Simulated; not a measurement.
**Au: the effect of functional**

Crystal: Au.

```
CELL_PARAMETERS angstrom
-1.62344 1.62344 1.62344
1.62344 -1.62344 1.62344
1.62344 1.62344 -1.62344
ATOMIC_POSITIONS crystal
Au 0.00000 0.00000 0.00000
```

This isn't the form of Au at room conditions, which is fcc.

The cell isn't the ideal one: volume scaled by 0.94.

Alike in all runs:

| Quantity | Value |
| --- | --- |
| Program | unnamed code |
| Task | single point |
| Potentials or basis | all-electron LAPW, scalar-relativistic |
| Cutoff | 263 eV (chosen from the basis error) |
| Basis error allowed | 0.001 eV/atom |
| k mesh | 11 × 11 × 11 |
| Occupations | fermi-dirac, width 0.05 eV |
| Spin | no spin polarisation |

One run gave: pressure -4.9 GPa. Which functional did it use?
A. PBEsol
B. r2SCAN
C. LDA

C.

| functional | pressure (GPa) |
| --- | --- |
| LDA | -4.9 |
| PBEsol | -0.3 |
| r2SCAN | 5.1 |

Runs at the PBE level aren't shown here.

Wall-clock times: LDA single point, 5.8 s; PBEsol single point, 6.6 s; r2SCAN single point, 9.8 s. They ran on one thread of Arm Neoverse V2. This isn't a like-for-like benchmark. The hosts were shared with other jobs. The program was a development build.
